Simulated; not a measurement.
**NaNbN2: input, output and frames of a trajectory**

Method: DFT PBE, scalar-relativistic, plane waves, PAW. The runs took a 420 eV cutoff, a shifted (0.5, 0.5, 0.5 steps) 2×2×2 mesh and Fermi–Dirac smearing (0.02 eV). The mesh is coarse. No spin polarisation.

16 atoms, starting at 1.00 times the perfect crystal's volume (space group R-3m, the cell as given, not relaxed at this level); Langevin thermostat and barostat at 200 K (friction 0.005 fs⁻¹), target pressure 0 GPa; 87 steps of 4 fs. The run is short and not equilibrated. The steps keep the starting cell's plane waves. The time step is on the long side.

Self-consistency was reached.

Command:
```bash
dft run input.yaml --threads 4 --pin off --max-ram 5120MiB --backend cpu --events-out ev --progress --plain --runs-dir out
```

Input:
```yaml
crystal:
  lattice:
    - [3.1441331154, -5.4457983017, 0.0]
    - [-3.1441331154, -5.4457983017, 0.0]
    - [0.0, -3.6305322011, -5.6442563509]
  atoms:
    - { symbol: Na, position: [0.0, 0.0, 0.5] }
    - { symbol: Na, position: [0.5, 0.0, 0.5] }
    - { symbol: Na, position: [0.0, 0.5, 0.5] }
    - { symbol: Na, position: [0.5, 0.5, 0.5] }
    - { symbol: Nb, position: [0.5, 0.5, 0.0] }
    - { symbol: Nb, position: [0.0, 0.5, 0.0] }
    - { symbol: Nb, position: [0.5, 0.0, 0.0] }
    - { symbol: Nb, position: [0.0, 0.0, 0.0] }
    - { symbol: "N", position: [0.23214882, 0.23214882, 0.80355354] }
    - { symbol: "N", position: [0.73214882, 0.23214882, 0.80355354] }
    - { symbol: "N", position: [0.23214882, 0.73214882, 0.80355354] }
    - { symbol: "N", position: [0.73214882, 0.73214882, 0.80355354] }
    - { symbol: "N", position: [0.76785118, 0.76785118, 0.19644646] }
    - { symbol: "N", position: [0.26785118, 0.76785118, 0.19644646] }
    - { symbol: "N", position: [0.76785118, 0.26785118, 0.19644646] }
    - { symbol: "N", position: [0.26785118, 0.26785118, 0.19644646] }
basis:
  ecutwfc: 420
kpoints:
  mp_grid: { grid: [2, 2, 2], shift: [0.5, 0.5, 0.5] }
hamiltonian:
  xc: pbe
scf:
  occupations: { method: fermi_dirac, width: 0.02 }
  lower_state_search: "off"
  convergence: { dr2_threshold: 1.0e-07 }
output:
  forces: true
  stress: true
md:
  timestep: 4.0
  n_steps: 87
  ensemble: npt_langevin
  temperature: 200.0
  initial_velocities: maxwell_boltzmann
  seed: 97494
  friction: 0.005
  pressure: 0.0
```

Output (its end):
```
...
Fermi energy:    10.964574 eV
--- Per-component energies (eV) ---
  E_band       = -1136.673412
  E_kinetic    = 3103.229902
  E_local      = -9493.229714  (includes V_loc(G=0)·N_el)
  E_nonlocal   = 1289.560973
  E_hartree    = 3182.615620
  E_xc         = -1344.781364
  E_vxc        = -1670.697012  (∫ρ·V_xc dr)
  E_paw        = -14355.561622  (= ΣΔE_a)
  E_vpaw       = -730.770880  (= ΣTr[D̂ρ^β])
  E_aug_tail   = 0.000608  (compensation charges beyond the density's cutoff)
  E_ewald      = -9621.075255
  E_smearing   = -0.000000  (= −TS)
  E_closure    = -0.000000  (closes the sum)
  Σ components = -27239.240851   (vs F -27239.240851, Δ=0.00e0)
--- Forces (eV/Å), atoms counted from 1 ---
  atom   1  Na     0.44946697    -0.18338135    -0.26511775
  atom   2  Na    -0.02938016     0.68984461     0.07280867
  atom   3  Na    -0.36560606    -0.12732161     0.08222241
  atom   4  Na    -0.13184326     0.13695060     0.13436181
  atom   5  Nb     0.01958391     0.27426101     0.01374220
  atom   6  Nb    -0.47313006    -0.03510271    -0.25430223
  atom   7  Nb     0.82038718    -0.47860802    -0.37796766
  atom   8  Nb    -0.29962116     0.46850174    -0.25003449
  atom   9  N     -0.19427204    -0.36690370     0.12690536
  atom  10  N      0.39897581    -0.30215551     0.43508129
  atom  11  N     -0.26748834    -0.18410571    -0.88223843
  atom  12  N      0.41399684    -0.31342375    -0.28573989
  atom  13  N      0.29923331    -0.31117245     0.35072962
  atom  14  N     -0.05462359     0.24966907     0.18741134
  atom  15  N      0.05263945     0.22126418     0.74037346
  atom  16  N     -0.63833360     0.26168115     0.17178049
  max |Σ_I F_I| component: 1.62e-5 eV/Å
--- Stress (GPa, compression-positive) ---
        0.641535       0.737192       0.819213
        0.737192       1.022000      -1.282912
        0.819213      -1.282913       1.422710
  P = ⅓ Tr σ = 1.0287 GPa (10.287 kbar)
--- MD trajectory: 87 steps, t = 0.0 → 348.0 fs ---
  final state: T = 190.8 K   F+E_penalty+E_count = -27239.23946535 eV   E_kin = 0.394513 eV
  conserved energy: peak-to-peak 9.068e-3 eV (5.667e-4 eV/atom) over 348.0 fs
  cell: V = 193.8854 Å³ at the end; means of 88 rows, the approach among them: V = 199.0395 Å³, P_inst = 0.1538 GPa
  mean static stress (GPa): xx -0.4653  yy -0.2589  zz 0.5214  yz 0.0803  xz -0.1212  xy -0.5774
  the result is of one more SCF, on plane waves selected at the last cell: its energy does not rank with the rows'
```

Frames along the run (Å, eV/Å; dE is the potential energy from the first frame):

```xyz
16
Lattice="3.144 -5.446 0.000 -3.144 -5.446 0.000 0.000 -3.631 -5.644" Properties=species:S:1:pos:R:3:forces:R:3 pbc="T T T" time_fs=0.00 dE_eV=0.0000 T_K=188
Na    0.000   -1.815   -2.822    0.000    0.000    0.000
Na    1.572   -4.538   -2.822    0.000    0.000    0.000
Na   -1.572   -4.538   -2.822    0.000    0.000    0.000
Na    0.000   -7.261   -2.822    0.000    0.000    0.000
Nb    0.000   -5.446    0.000    0.000    0.000    0.000
Nb   -1.572   -2.723    0.000    0.000    0.000    0.000
Nb    1.572   -2.723    0.000    0.000    0.000    0.000
Nb    0.000    0.000    0.000    0.000    0.000    0.000
N     0.000   -5.446   -4.535    0.000    0.047   -0.328
N     1.572   -8.169   -4.535    0.000    0.047   -0.328
N    -1.572   -8.169   -4.535    0.000    0.047   -0.328
N     0.000  -10.892   -4.535    0.000    0.047   -0.328
N     0.000   -9.076   -1.109    0.000   -0.047    0.328
N    -1.572   -6.353   -1.109    0.000   -0.047    0.328
N     1.572   -6.353   -1.109    0.000   -0.047    0.328
N     0.000   -3.631   -1.109    0.000   -0.047    0.328
16
Lattice="3.142 -5.441 0.000 -3.142 -5.441 0.000 0.000 -3.628 -5.640" Properties=species:S:1:pos:R:3:forces:R:3 pbc="T T T" time_fs=28.00 dE_eV=0.1631 T_K=133
Na    0.064   -1.813   -2.824   -0.289    0.038   -0.111
Na    1.570   -4.618   -2.792    0.004    0.240   -0.062
Na   -1.481   -4.614   -2.811   -0.400    0.282    0.150
Na    0.019   -7.336   -2.813    0.020    0.177    0.068
Nb   -0.026   -5.425    0.081    0.041   -0.446    0.287
Nb   -1.520   -2.694   -0.009   -1.225   -0.229   -0.503
Nb    1.563   -2.700   -0.047    1.222   -0.454   -0.360
Nb   -0.015   -0.027    0.012   -0.532    0.860   -0.462
N    -0.087   -5.371   -4.559    0.462   -0.292    0.610
N     1.525   -8.113   -4.590   -0.004   -0.354    0.638
N    -1.605   -8.148   -4.538    0.345    0.078   -0.031
N    -0.065  -10.853   -4.566    0.207    0.406    0.403
N    -0.038   -9.027   -1.086   -0.080   -0.035   -0.081
N    -1.611   -6.368   -1.092    0.049    0.444   -0.168
N     1.561   -6.289   -1.105   -0.043   -0.475    0.114
N    -0.069   -3.569   -1.070    0.222   -0.240   -0.493
16
Lattice="3.145 -5.447 0.000 -3.145 -5.447 0.000 0.000 -3.631 -5.646" Properties=species:S:1:pos:R:3:forces:R:3 pbc="T T T" time_fs=52.00 dE_eV=0.1928 T_K=152
Na    0.025   -1.818   -2.883   -0.157    0.115    0.035
Na    1.601   -4.609   -2.771   -0.288    0.098   -0.079
Na   -1.471   -4.633   -2.799   -0.216    0.280   -0.028
Na    0.010   -7.356   -2.810    0.077    0.419   -0.063
Nb   -0.054   -5.447    0.163   -0.031    0.249    0.197
Nb   -1.526   -2.683   -0.047    0.778   -0.074    0.028
Nb    1.591   -2.695   -0.112   -0.881    0.303    0.486
Nb   -0.050    0.001    0.006   -0.231   -0.486    0.450
N     0.015   -5.404   -4.503   -0.675    0.087   -0.578
N     1.535   -8.177   -4.520    0.162    0.320   -0.548
N    -1.554   -8.081   -4.546   -0.271   -0.411    0.072
N    -0.090  -10.770   -4.501    0.257   -0.642   -0.400
N    -0.067   -9.032   -1.062    0.298   -0.042   -0.173
N    -1.641   -6.254   -1.080    0.569   -0.966   -0.028
N     1.573   -6.392   -1.089    0.149    0.653    0.150
N    -0.055   -3.531   -1.143    0.459    0.099    0.479
16
Lattice="3.159 -5.472 0.000 -3.159 -5.472 0.000 0.000 -3.648 -5.672" Properties=species:S:1:pos:R:3:forces:R:3 pbc="T T T" time_fs=80.00 dE_eV=0.0868 T_K=207
Na   -0.093   -1.814   -2.947    0.324    0.222    0.117
Na    1.545   -4.551   -2.795    0.017   -0.098   -0.030
Na   -1.484   -4.594   -2.771   -0.285   -0.045   -0.023
Na    0.037   -7.276   -2.867   -0.070    0.134    0.141
Nb   -0.120   -5.510    0.254    0.831   -0.411   -0.556
Nb   -1.491   -2.685   -0.090   -0.294    0.401    0.076
Nb    1.575   -2.706   -0.167    1.037   -0.023   -0.001
Nb   -0.108    0.006    0.016   -0.471    0.362   -0.079
N    -0.093   -5.410   -4.616    0.488   -0.270    0.634
N     1.576   -8.198   -4.614    0.018   -0.085    0.473
N    -1.571   -8.180   -4.540    0.120   -0.026   -0.146
N     0.014  -10.907   -4.556   -0.371    0.457    0.240
N    -0.021   -9.102   -1.097    0.141    0.124   -0.016
N    -1.493   -6.405   -1.070   -0.290    0.479   -0.159
N     1.648   -6.349   -1.107   -0.290   -0.568   -0.310
N     0.038   -3.495   -1.121   -0.908   -0.653   -0.360
16
Lattice="3.184 -5.515 0.000 -3.184 -5.515 0.000 0.000 -3.677 -5.716" Properties=species:S:1:pos:R:3:forces:R:3 pbc="T T T" time_fs=108.00 dE_eV=0.1358 T_K=202
Na   -0.120   -1.769   -2.999    0.396   -0.050    0.145
Na    1.486   -4.516   -2.841   -0.044   -0.279    0.024
Na   -1.583   -4.538   -2.794   -0.111   -0.313   -0.018
Na   -0.006   -7.200   -2.948   -0.029   -0.225    0.183
Nb   -0.146   -5.611    0.280   -0.572    0.953   -0.974
Nb   -1.449   -2.680   -0.139    0.160   -1.093    0.690
Nb    1.643   -2.720   -0.205   -0.133    0.330    0.039
Nb   -0.204    0.029    0.005    0.766    0.136    0.503
N    -0.074   -5.514   -4.631   -0.236    0.165   -0.541
N     1.590   -8.315   -4.609   -0.137   -0.301   -0.346
N    -1.622   -8.344   -4.581    0.143    0.037   -0.206
N    -0.083  -11.017   -4.589   -0.220   -0.180    0.015
N    -0.030   -9.210   -1.112   -0.482   -0.240    0.158
N    -1.472   -6.497   -1.112   -0.336   -0.051    0.077
N     1.648   -6.514   -1.149    0.102    0.694    0.082
N    -0.080   -3.658   -1.130    0.732    0.414    0.169
16
Lattice="3.201 -5.545 0.000 -3.201 -5.545 0.000 0.000 -3.696 -5.747" Properties=species:S:1:pos:R:3:forces:R:3 pbc="T T T" time_fs=132.00 dE_eV=0.1999 T_K=217
Na   -0.007   -1.724   -2.976   -0.043   -0.174    0.053
Na    1.416   -4.560   -2.844    0.127   -0.175   -0.069
Na   -1.679   -4.532   -2.823   -0.056   -0.231    0.087
Na   -0.068   -7.165   -2.950    0.197   -0.383    0.020
Nb   -0.185   -5.634    0.238   -0.325    0.666   -0.484
Nb   -1.420   -2.722   -0.148    0.304   -0.725    0.017
Nb    1.697   -2.705   -0.207   -1.185    0.281    0.099
Nb   -0.244    0.033    0.020    0.370   -0.382   -0.016
N    -0.125   -5.540   -4.751    0.090   -0.159    0.897
N     1.536   -8.489   -4.654   -0.140    0.740    0.531
N    -1.643   -8.378   -4.629    0.161    0.395   -0.299
N    -0.251  -11.063   -4.605    0.521    0.006   -0.068
N    -0.116   -9.329   -1.069    0.462    0.549   -0.567
N    -1.573   -6.520   -1.148    0.502   -0.244    0.099
N     1.624   -6.509   -1.136   -0.216   -0.346   -0.224
N    -0.006   -3.665   -1.122   -0.769    0.181   -0.078
16
Lattice="3.213 -5.566 0.000 -3.213 -5.566 0.000 0.000 -3.710 -5.768" Properties=species:S:1:pos:R:3:forces:R:3 pbc="T T T" time_fs=160.00 dE_eV=0.2389 T_K=242
Na    0.097   -1.719   -2.871   -0.460   -0.117   -0.441
Na    1.385   -4.627   -2.831    0.168   -0.063   -0.183
Na   -1.791   -4.574   -2.880    0.120   -0.012   -0.014
Na   -0.103   -7.252   -2.878    0.560   -0.348   -0.349
Nb   -0.216   -5.606    0.157    0.942   -0.046   -0.288
Nb   -1.399   -2.821   -0.147   -1.238    0.961    0.333
Nb    1.698   -2.656   -0.179    0.152   -0.852    0.222
Nb   -0.284    0.020    0.027   -1.281    0.148   -0.131
N    -0.167   -5.544   -4.665    0.308    0.386   -0.676
N     1.503   -8.432   -4.673    0.471   -0.072   -0.464
N    -1.633   -8.250   -4.762   -0.066   -0.631    0.294
N    -0.248  -11.028   -4.692    0.070    0.054    0.679
N    -0.083   -9.261   -1.142   -0.400   -0.170    0.511
N    -1.531   -6.584   -1.188   -0.241    0.876    0.165
N     1.619   -6.509   -1.175    0.421    0.463    0.656
N    -0.066   -3.598   -1.192    0.475   -0.578   -0.313
16
Lattice="3.213 -5.565 0.000 -3.213 -5.565 0.000 0.000 -3.710 -5.768" Properties=species:S:1:pos:R:3:forces:R:3 pbc="T T T" time_fs=188.00 dE_eV=0.2601 T_K=218
Na    0.044   -1.758   -2.860   -0.082   -0.050   -0.443
Na    1.401   -4.668   -2.851    0.006    0.163   -0.274
Na   -1.886   -4.603   -2.950    0.438   -0.051    0.283
Na    0.007   -7.380   -2.910   -0.052    0.120   -0.135
Nb   -0.162   -5.571    0.079   -0.850   -0.428    0.267
Nb   -1.428   -2.869   -0.143   -0.523    0.165    0.481
Nb    1.700   -2.637   -0.137    0.258    0.737    0.708
Nb   -0.368   -0.008    0.006    1.641    0.391   -0.089
N    -0.117   -5.527   -4.770   -0.220    0.182    0.018
N     1.553   -8.309   -4.743   -0.355   -0.004    0.672
N    -1.604   -8.241   -4.764    0.150    0.356    0.307
N    -0.201  -10.958   -4.577   -0.585   -0.319   -1.179
N    -0.157   -9.195   -1.092    0.612   -0.297   -0.464
N    -1.540   -6.411   -1.134   -0.164   -1.158   -0.126
N     1.582   -6.446   -1.138   -0.277   -0.158   -0.297
N    -0.092   -3.668   -1.240    0.002    0.350    0.271
16
Lattice="3.203 -5.548 0.000 -3.203 -5.548 0.000 0.000 -3.698 -5.750" Properties=species:S:1:pos:R:3:forces:R:3 pbc="T T T" time_fs=216.00 dE_eV=0.2581 T_K=208
Na   -0.021   -1.862   -2.978    0.111    0.098    0.108
Na    1.369   -4.605   -2.948   -0.004    0.136    0.172
Na   -1.911   -4.624   -2.905    0.421   -0.247    0.082
Na    0.125   -7.458   -2.986   -0.467    0.383    0.331
Nb   -0.151   -5.563    0.026   -0.727    0.582   -0.354
Nb   -1.497   -2.905   -0.127   -0.105   -0.320   -0.034
Nb    1.695   -2.592   -0.090   -1.092   -1.186   -1.192
Nb   -0.386   -0.030    0.002    0.609    0.753   -0.610
N    -0.174   -5.471   -4.791    0.454   -0.252    0.648
N     1.566   -8.335   -4.610   -0.179   -0.363   -0.484
N    -1.501   -8.165   -4.653   -0.233   -0.396   -0.196
N    -0.288  -10.996   -4.696    1.277    0.443    1.550
N    -0.073   -9.238   -1.119   -0.248    0.317    0.393
N    -1.608   -6.515   -1.137    0.203    0.585   -0.397
N     1.451   -6.344   -1.154    0.421   -0.189    0.028
N    -0.107   -3.652   -1.195   -0.442   -0.345   -0.045
16
Lattice="3.193 -5.531 0.000 -3.193 -5.531 0.000 0.000 -3.687 -5.732" Properties=species:S:1:pos:R:3:forces:R:3 pbc="T T T" time_fs=240.00 dE_eV=0.2272 T_K=251
Na   -0.014   -1.934   -3.049   -0.112    0.282    0.445
Na    1.348   -4.531   -3.005    0.198   -0.179    0.431
Na   -1.842   -4.686   -2.812    0.157   -0.083   -0.309
Na    0.107   -7.430   -2.978   -0.232    0.268    0.247
Nb   -0.178   -5.561   -0.027    0.823    0.534    0.518
Nb   -1.563   -2.926   -0.080    0.359    0.298    0.630
Nb    1.652   -2.597   -0.077    0.177   -0.209    0.754
Nb   -0.351   -0.043    0.005   -0.312   -0.249   -0.049
N    -0.138   -5.507   -4.640    0.276   -0.143   -0.995
N     1.527   -8.455   -4.600   -0.067    0.648   -0.141
N    -1.503   -8.199   -4.604   -0.572   -0.161   -0.391
N    -0.180  -10.981   -4.569   -1.041   -0.449   -1.213
N    -0.091   -9.179   -1.045   -0.367   -0.263   -0.069
N    -1.590   -6.521   -1.173   -0.089   -0.286    0.374
N     1.493   -6.370   -1.126    0.288   -0.270   -0.314
N    -0.232   -3.752   -1.197    0.514    0.261    0.082
16
Lattice="3.174 -5.497 0.000 -3.174 -5.497 0.000 0.000 -3.664 -5.697" Properties=species:S:1:pos:R:3:forces:R:3 pbc="T T T" time_fs=268.00 dE_eV=0.1661 T_K=242
Na   -0.016   -1.901   -2.991   -0.413    0.020    0.567
Na    1.409   -4.522   -2.908    0.142   -0.295    0.219
Na   -1.761   -4.765   -2.802   -0.176    0.284   -0.281
Na    0.005   -7.345   -2.913    0.061   -0.150    0.198
Nb   -0.177   -5.494   -0.046   -0.046   -0.021   -0.118
Nb   -1.623   -2.923    0.002   -0.047    0.073   -0.823
Nb    1.587   -2.617   -0.036   -0.184   -0.863   -0.848
Nb   -0.342   -0.048    0.003   -0.095   -0.045   -0.687
N    -0.126   -5.575   -4.739   -0.099   -0.049    1.163
N     1.416   -8.415   -4.608    0.211    0.063    0.177
N    -1.681   -8.298   -4.614    0.535    0.344   -0.049
N    -0.221  -11.083   -4.647    0.950    0.555    0.963
N    -0.166   -9.238   -1.075    0.020    0.134   -0.181
N    -1.608   -6.505   -1.161    0.013   -0.328   -0.202
N     1.612   -6.470   -1.174   -1.218    0.222   -0.060
N    -0.285   -3.817   -1.158    0.345    0.056   -0.039
16
Lattice="3.157 -5.468 0.000 -3.157 -5.468 0.000 0.000 -3.645 -5.667" Properties=species:S:1:pos:R:3:forces:R:3 pbc="T T T" time_fs=296.00 dE_eV=0.1007 T_K=208
Na   -0.068   -1.860   -2.756   -0.306   -0.229   -0.327
Na    1.461   -4.629   -2.777   -0.230    0.013   -0.547
Na   -1.718   -4.679   -2.844   -0.086    0.085   -0.010
Na   -0.114   -7.338   -2.824    0.181   -0.236   -0.114
Nb   -0.178   -5.443   -0.050   -0.159   -0.707   -0.143
Nb   -1.687   -2.896    0.061    0.489    0.514    0.465
Nb    1.532   -2.664   -0.030   -0.118   -0.135    0.693
Nb   -0.365   -0.044   -0.030    0.335   -0.553    0.033
N    -0.163   -5.615   -4.533   -0.254    0.245   -1.037
N     1.428   -8.368   -4.582   -0.160   -0.057    0.361
N    -1.685   -8.268   -4.589   -0.151    0.069   -0.024
N    -0.157  -11.064   -4.545   -0.373   -0.188   -0.410
N    -0.229   -9.277   -1.133    0.523    0.412    0.444
N    -1.647   -6.572   -1.149   -0.154    0.750    0.179
N     1.381   -6.439   -1.124    0.793    0.080    0.289
N    -0.209   -3.760   -1.128   -0.328   -0.063    0.148
16
Lattice="3.145 -5.447 0.000 -3.145 -5.447 0.000 0.000 -3.632 -5.646" Properties=species:S:1:pos:R:3:forces:R:3 pbc="T T T" time_fs=320.00 dE_eV=0.1223 T_K=220
Na   -0.152   -1.842   -2.678    0.018   -0.369   -0.614
Na    1.450   -4.738   -2.801   -0.200    0.549   -0.425
Na   -1.699   -4.595   -2.871   -0.129   -0.092    0.213
Na   -0.133   -7.382   -2.785    0.007   -0.014   -0.142
Nb   -0.201   -5.442   -0.077   -0.802    0.165    0.275
Nb   -1.705   -2.875    0.112    0.052   -0.355    0.498
Nb    1.485   -2.716   -0.011    0.201    0.476    0.279
Nb   -0.376   -0.082   -0.064    1.221    0.088    0.900
N    -0.176   -5.521   -4.569   -0.145   -0.018    0.080
N     1.428   -8.319   -4.501   -0.196    0.200   -0.435
N    -1.642   -8.187   -4.554   -0.170   -0.233    0.664
N    -0.218  -11.076   -4.544    0.178    0.502    0.349
N    -0.159   -9.185   -1.060   -0.596    0.016   -0.519
N    -1.728   -6.430   -1.072    0.247   -0.399   -0.235
N     1.369   -6.395   -1.086    0.141   -0.067   -0.604
N    -0.221   -3.717   -1.094    0.174   -0.449   -0.286
16
Lattice="3.147 -5.451 0.000 -3.147 -5.451 0.000 0.000 -3.634 -5.650" Properties=species:S:1:pos:R:3:forces:R:3 pbc="T T T" time_fs=348.00 dE_eV=0.1248 T_K=191
Na   -0.282   -1.936   -2.744    0.449   -0.183   -0.265
Na    1.386   -4.768   -2.876   -0.029    0.690    0.073
Na   -1.693   -4.576   -2.838   -0.366   -0.127    0.082
Na   -0.118   -7.445   -2.799   -0.132    0.137    0.134
Nb   -0.251   -5.471   -0.082    0.020    0.274    0.014
Nb   -1.744   -2.897    0.202   -0.473   -0.035   -0.254
Nb    1.467   -2.771    0.029    0.820   -0.479   -0.378
Nb   -0.351   -0.157   -0.094   -0.300    0.468   -0.250
N    -0.218   -5.465   -4.572   -0.194   -0.367    0.127
N     1.371   -8.266   -4.607    0.399   -0.302    0.435
N    -1.635   -8.177   -4.421   -0.267   -0.184   -0.882
N    -0.241  -11.019   -4.504    0.414   -0.313   -0.286
N    -0.224   -9.123   -1.085    0.299   -0.311    0.351
N    -1.756   -6.459   -1.093   -0.055    0.250    0.187
N     1.394   -6.415   -1.180    0.053    0.221    0.740
N    -0.215   -3.784   -1.096   -0.638    0.262    0.172
```

Wall time of the runs with 16 atoms in the input: PBE single point, 2.7 s; PBE dynamics run, 4.3 min. They ran on 4 threads (processor not recorded). Each time covers all that its run computed. The program was a development build.
